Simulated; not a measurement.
This Zr₃Si structure is the end of a relaxation. It was relaxed at this level from a Materials Project cell.

Computed with an electronic-structure code, DFT PBE, scalar-relativistic, plane waves, PAW. Cutoff 420 eV, Γ-centred mesh, Gaussian smearing, no spin polarisation.

```
CELL_PARAMETERS angstrom
6.09571 0.00000 0.00000
-3.04786 5.27904 0.00000
0.00000 0.00000 4.96410
ATOMIC_POSITIONS crystal
Zr 0.34442 0.17221 0.75000
Zr 0.82779 0.17221 0.75000
Zr 0.82779 0.65558 0.75000
Zr 0.65558 0.82779 0.25000
Zr 0.17221 0.82779 0.25000
Zr 0.17221 0.34442 0.25000
Si 0.66667 0.33333 0.25000
Si 0.33333 0.66667 0.75000
```

The zero of energy is the elements' standard structures at the same level; no fitted shifts are applied.

Question: Find its symmetry and describe it.

Answer: P6_3/mmc (No. 194), the Ni3Sn (D0_19) type. Conventional cell: a = 6.096 Å, c = 4.964 Å. Around Zr lie 8 Zr at 2.95–3.15 Å and 4 Si at 3.01–3.05 Å; around Si lie 12 Zr at 3.01–3.05 Å.

Question: What is its formation energy per atom?

Answer: −0.36 eV/atom. Whether it is stable depends on the other phases of the system, which aren't compared here.

Question: Is it a metal?

Answer: Yes, bands cross the Fermi level on the 6×6×8 mesh.

The last run used a 6×6×8 mesh (in the run's order of axes) for its 8-atom cell and Gaussian smearing of 0.10 eV. A structure relaxed within its symmetry needn't be a true minimum.

Wall time of the runs with 8 atoms in the input, where recorded: PBE single point (2 runs), 7.6 to 34 s each; PBE cell relaxation, 2.8 min. They ran on one thread of Intel Xeon at 2.5 GHz (Skylake/Cascade Lake). The times give a sense of scale, and aren't a controlled comparison. The hosts were shared, and the program was a development build.
